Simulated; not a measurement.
TaAl$_{3}$, DFT, LDA, all-electron PAW with datasets made for the crystal, scalar-relativistic, run on 1 thread of Arm Neoverse V2 on a shared host.

The cell comes from COD entry 4312726, which wasn't checked; take it as a given geometry. The listed cell was then made from it by scaling, straining or moving an atom.

Command: `dft run input.yaml --threads 1 --pin off --max-ram 4096MiB --backend cpu --events-out ev --progress --plain --runs-dir out`

```yaml
crystal:
  lattice:
    - [-1.945873951, 1.945873951, 4.3262919702]
    - [1.945873951, -1.945873951, 4.3262919702]
    - [1.945873951, 1.945873951, -4.3262919702]
  atoms:
    - { symbol: Ta, position: [0.5, 0.5, 0.0] }
    - { symbol: Al, position: [0.0, 0.0, 0.0] }
    - { symbol: Al, position: [0.75, 0.25, 0.5] }
    - { symbol: Al, position: [0.25, 0.75, 0.5] }
kpoints:
  mp_grid: { grid: [15, 15, 15] }
scf:
  occupations: { method: fermi_dirac, width: 0.05 }
hamiltonian:
  xc: lda
  pseudopotentials: { kind: all_electron, datasets: crystal }
output:
  forces: true
  stress: true
  eigenvalues: true
  efg: { contact_densities: true }
```

Problem. How large is the problem that the program sets up?

Solution. 288 irreducible k-points, 615 plane waves at Γ, 28 bands.

Problem. About how long does it take, and how much memory does it use?

Solution. 3.2 min of wall time for 13 SCF iterations, with a peak of 2.9 GiB. Times on shared machines scatter by tens of per cent.

Problem. And the same cell and mesh by PAW (frozen-core files), asked for forces, stress, eigenvalues, efg, on the same hardware?

Solution. 15 s, peak memory 0.55 GiB.
